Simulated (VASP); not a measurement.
Input of a VASP 6.6.1 run:

Contents of INCAR:

```
ALGO = Normal
EDIFF = 1E-7
EDIFFG = -0.005
ENCUT = 600
GGA = CA
IBRION = 2
ISIF = 3
ISMEAR = 0
LASPH = True
LCHARG = False
LREAL = False
LWAVE = False
NELM = 60
NSW = 90
PREC = Accurate
SIGMA = 0.1
```

Contents of KPOINTS:

```
k-points
0
Gamma
  12 12 6
```

The input POSCAR:

```
GaAs
1.0
    3.9935904400      0.0000000000      0.0000000000
   -1.9967952200      3.4585507800      0.0000000000
    0.0000000000      0.0000000000      6.5861091900
Ga As
2 2
Direct
    0.3333333300      0.6666666700      0.9999841000
    0.6666666700      0.3333333300      0.4999841000
    0.3333333300      0.6666666700      0.3740159000
    0.6666666700      0.3333333300      0.8740159000
```

Potentials or basis: VASP PAW LDA potentials, release 64 (Ga_d, As).

Run with:

```bash
$ cat potpaw_LDA.64/Ga_d/POTCAR potpaw_LDA.64/As/POTCAR > POTCAR
$ mpirun -np 1 vasp_std > vasp.out
```

Q: Predict the space group after relaxing (to 0.05 Å).

A: P6_3mc (No. 186).

Q: Estimate the band gap on the k mesh.

A: 0.51 eV, direct.

Q: Estimate the relaxed cell.

A: a = 3.954 Å, b = 3.954 Å, c = 6.520 Å, α = 90.00°, β = 90.00°, γ = 120.00°.

Q: Estimate the relaxed volume.

A: 22.06 Å³/atom.

Final structure:
```xyz
4
Lattice="3.9536 0.0000 0.0000 -1.9768 3.4239 0.0000 0.0000 0.0000 6.5201" Properties=species:S:1:pos:R:3 pbc="T T T"
Ga    0.0000    2.2826    0.0003
Ga    1.9768    1.1413    3.2603
As    0.0000    2.2826    2.4382
As    1.9768    1.1413    5.6982
```

A k mesh can miss the band edges.

The LDA cell relaxation behind this (4 atoms in its input) took 3.7 min of wall time on one MPI rank of Intel Xeon 6975P-C (Granite Rapids). The host was shared with other jobs, which can slow a run.
